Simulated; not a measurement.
# Compressing InGaAs₂

All numbers below come from DFT r2SCAN, scalar-relativistic, plane waves, PAW. Settings: 500 eV cutoff, 8×8×6 k-mesh, Gaussian smearing of 0.01 eV, no spin polarisation.

Reference structure (relaxed):

```
CELL_PARAMETERS angstrom
4.15328 0.00000 0.00000
0.00000 4.15328 0.00000
0.00000 0.00000 5.92230
ATOMIC_POSITIONS crystal
In 0.00000 0.00000 0.50000
Ga 0.50000 0.50000 0.00000
As 0.50000 0.00000 0.76989
As 0.00000 0.50000 0.23011
```

Cell and atoms are relaxed at each pressure within the symmetry of the start, at zero temperature, so transitions that lower the symmetry aren't seen. The k-mesh given is that at zero pressure and may differ at others. Gaps are generalised Kohn–Sham gaps over the whole zone.

Give the structure at -2 GPa.

```
CELL_PARAMETERS angstrom
4.20089 0.00000 0.00000
0.00000 4.20089 0.00000
0.00000 0.00000 5.98582
ATOMIC_POSITIONS crystal
In 0.00000 0.00000 0.50000
Ga 0.50000 0.50000 0.00000
As 0.50000 0.00000 0.76944
As 0.00000 0.50000 0.23056
```
Symmetry: P-4m2, No. 115, tetragonal system. Conventional cell: a = 4.201 Å, b = 4.201 Å, c = 5.986 Å, α = 90.00°, β = 90.00°, γ = 90.00°. Around In (site symmetry -4m2) lie 4 As at 2.65 Å. Around Ga (site symmetry -4m2) lie 4 As at 2.51 Å. As (site symmetry 2mm) has 2 Ga at 2.51 Å and 2 In at 2.65 Å as nearest neighbours.

Time and hardware: 8 of the runs behind this (inputs of 4 atoms) took 57 s to 6.4 min of wall time each (median 2.5 min), on 1 to 2 threads of various AMD EPYC, Arm Neoverse and Intel Xeon processors. For example: r2SCAN cell relaxation, 2.1 min on 2 threads. The hosts were shared, and the program was a development build.
